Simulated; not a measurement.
The calculation used DFT PBE, scalar-relativistic, plane waves, PAW. All cells share a 420 eV cutoff and Γ-centred k meshes spaced at most 0.3 Å⁻¹ (0.19 for metals, 2π included).

Temperature and zero-point effects are left out. The comparison covers the computed candidates alone. For metals, differences of a few meV/atom aren't resolved. No run is spin-polarised.

(1) Which of these relaxed structures of NaAg₂ is the lowest in energy?
A.

```cif
data_structure
_symmetry_space_group_name_H-M 'Fd-3m:1'
_symmetry_Int_Tables_number 227
_cell_length_a 8.0215
_cell_length_b 8.0215
_cell_length_c 8.0215
_cell_angle_alpha 90.000
_cell_angle_beta 90.000
_cell_angle_gamma 90.000
_cell_volume 516.14
loop_
_atom_site_label
_atom_site_type_symbol
_atom_site_symmetry_multiplicity
_atom_site_Wyckoff_symbol
_atom_site_fract_x
_atom_site_fract_y
_atom_site_fract_z
_atom_site_occupancy
Na1 Na 8 a 0.50000 0.00000 0.50000 1
Ag1 Ag 16 d 0.12500 0.62500 0.12500 1
```

B.

```cif
data_structure
_symmetry_space_group_name_H-M 'Fm-3m'
_symmetry_Int_Tables_number 225
_cell_length_a 6.6358
_cell_length_b 6.6358
_cell_length_c 6.6358
_cell_angle_alpha 90.000
_cell_angle_beta 90.000
_cell_angle_gamma 90.000
_cell_volume 292.20
loop_
_atom_site_label
_atom_site_type_symbol
_atom_site_symmetry_multiplicity
_atom_site_Wyckoff_symbol
_atom_site_fract_x
_atom_site_fract_y
_atom_site_fract_z
_atom_site_occupancy
Na1 Na 4 a 0.00000 0.00000 0.00000 1
Ag1 Ag 8 c 0.25000 0.75000 0.75000 1
```

C.

```cif
data_structure
_symmetry_space_group_name_H-M 'I4/mmm'
_symmetry_Int_Tables_number 139
_cell_length_a 5.4373
_cell_length_b 5.4373
_cell_length_c 5.4406
_cell_angle_alpha 90.000
_cell_angle_beta 90.000
_cell_angle_gamma 90.000
_cell_volume 160.84
loop_
_atom_site_label
_atom_site_type_symbol
_atom_site_symmetry_multiplicity
_atom_site_Wyckoff_symbol
_atom_site_fract_x
_atom_site_fract_y
_atom_site_fract_z
_atom_site_occupancy
Na1 Na 2 a 0.00000 0.00000 0.00000 1
Ag1 Ag 4 d 0.50000 0.00000 0.25000 1
```

## Answers

(1) A. The Fd-3m (No. 227) one; the nearest of the others lies 371 meV/atom higher.

Run times: 7 of the runs behind this (PBE cell relaxation) took 13 s to 2.8 min of wall time each (median 29 s), on 1 to 2 threads of various Arm Neoverse and Intel Xeon processors (where recorded). Some hosts were shared, and the program was a development build.
